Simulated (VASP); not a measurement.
Ag3SI:

```
I Ag S
1.0
     3.44169    1.98706    2.81013
    -3.44169    1.98706    2.81013
     0.00000   -3.97412    2.81013
I Ag S
1 3 1
Direct
  0.50000 0.50000 0.50000
  0.88950 0.01750 0.53000
  0.01750 0.53000 0.88950
  0.53000 0.88950 0.01750
  0.03190 0.03190 0.03190
```

| Quantity | Value |
| --- | --- |
| Program | VASP 6.6.1 |
| Task | single point |
| Functional | PBE |
| Potentials or basis | VASP PAW PBE potentials, release 64 (I, Ag, S) |
| Cutoff | 520 eV |
| k mesh | 6 × 6 × 6 |
| Occupations | fermi-dirac, width 0.05 eV |
| Spin | no spin polarisation |

On this cell: pressure 2.6 GPa; largest force 0.355 eV/Å; band gap on the k mesh 0.63 eV, indirect (least direct gap 1.08 eV).

The same run follows on a disturbed copy (atoms moved at random, drawn with an rms of 0.05 Å):

```
CELL_PARAMETERS angstrom
3.44169 1.98706 2.81013
-3.44169 1.98706 2.81013
0.00000 -3.97412 2.81013
ATOMIC_POSITIONS crystal
I 0.50702 0.50052 0.49500
Ag 0.87961 0.00856 0.53374
Ag 0.01806 0.53183 0.88847
Ag 0.53149 0.88288 0.00965
S 0.04087 0.03326 0.03282
```

Q: What does the disturbed cell give?

A: The energy moves by +0.2 meV/atom; pressure 2.5 GPa; largest force 0.354 eV/Å; band gap on the k mesh 0.60 eV, indirect (least direct gap 0.99 eV).

Forces on the atoms (eV/Å):
```
I    0.013 -0.047 -0.243
Ag  -0.039  0.213 -0.042
Ag   0.152 -0.013 -0.070
Ag   0.033 -0.051  0.056
S   -0.159 -0.103  0.299
```

Stress tensor (GPa, compression positive):
```
 2.55 -0.03  0.07
-0.03  2.24  0.04
 0.07  0.04  2.85
```

Caveats: spin-orbit coupling is left out, which moves the levels of the heavy elements.

A k mesh can miss the band edges.

Time and hardware: of two timed runs behind this (PBE single point; inputs of 5 atoms), the shorter needed 2.5 min of wall time and the longer 6.4 min, on one MPI rank of Intel Xeon Platinum 8375C (Ice Lake). Launch command: `mpirun -np 1 vasp_std > vasp.out`. The hosts were shared, so the times are rough.
